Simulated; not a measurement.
**KNbO3: Li interstitial**

These are results of DFT PBE, scalar-relativistic, plane waves, PAW, not measurements. Run with 420 eV cutoff, 2×2×2 k-mesh, Gaussian smearing of 0.01 eV, collinear spin.

Host crystal, relaxed:

```
K Nb O
1.0
     3.99308    0.00000    0.00000
     0.00000    3.99308    0.00000
     0.00000    0.00000    4.22059
K Nb O
1 1 3
Direct
  0.50000 0.50000 0.50650
  0.00000 0.00000 0.02429
  0.50000 0.00000 0.97260
  0.00000 0.50000 0.97260
  0.00000 0.00000 0.45881
```

Supercell of 40 atoms, rows in host cell vectors: 0 0 -2; 2 0 -1; 0 -2 -1. Atoms relax at the host's cell, keeping the symmetry that the supercell leaves at the site. The cell is small, so energies carry finite-size errors of tenths of an eV. The host's Kohn–Sham gap is 1.59 eV. Atoms are taken from and returned to the elements' standard states.

Starting moments were lost in some runs.

Defect: Li interstitial at (0.000, 0.500, 0.450) of the host cell.

What is the formation energy of the neutral defect?

-0.23 eV.

Does the neutral defect carry a moment, and how do its surroundings relax?

It adds no moment. The nearest neighbours before are 2 O at 2.00 Å, 2 K at 2.01 Å, 1 O at 2.02 Å, 1 O at 2.21 Å; after relaxation the atoms near the site are 2 O at 1.94 Å, 2 O at 2.00 Å, 2 K at 2.32 Å, 2 Nb at 2.84 Å; the largest move is 0.32 Å.

Run times: 6 of the runs behind this took 3.3 s to 4.7 min of wall time each (median 4.6 s), on 1 to 4 threads of Intel Xeon 6975P-C (Granite Rapids), where recorded. Among them: PBE single point (40 atoms), 4.4 s on 4 threads; PBE relaxation (41 atoms), 4.7 min on 4 threads. Each time covers all that its run computed. Some machines were shared with other jobs. The program was a development build.
